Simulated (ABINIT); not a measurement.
The system is YSb.

```
CELL_PARAMETERS angstrom
0.00000 3.09500 3.09500
3.09500 0.00000 3.09500
3.09500 3.09500 0.00000
ATOMIC_POSITIONS crystal
Sb 0.00000 0.00000 0.00000
Y 0.50000 0.50000 0.50000
```

Program: ABINIT 10.8.3 (patched build). Alike in all runs: no spin polarisation; cell as given; smearing fermi-dirac 0.05 eV. Hardware: 1 thread of Arm Neoverse V1 (shared host).

Q: Order these runs on this cell by their wall time, lowest first.
A. task band structure; level PBE; potentials or basis PseudoDojo NC SR PBE v0.4.1 standard; k mesh 8 × 8 × 8; cutoff (eV) 1088
B. task band structure; level LDA; potentials or basis JTH PAW LDA v2.0; k mesh 8 × 8 × 8; cutoff (eV) 408; fine-grid cutoff 816.342 eV
C. task single point; level LDA; potentials or basis JTH PAW LDA v2.0; k mesh 5 × 5 × 5; cutoff (eV) 408; fine-grid cutoff 816.342 eV

A: C (7.9 s), B (83 s), A (420 s).
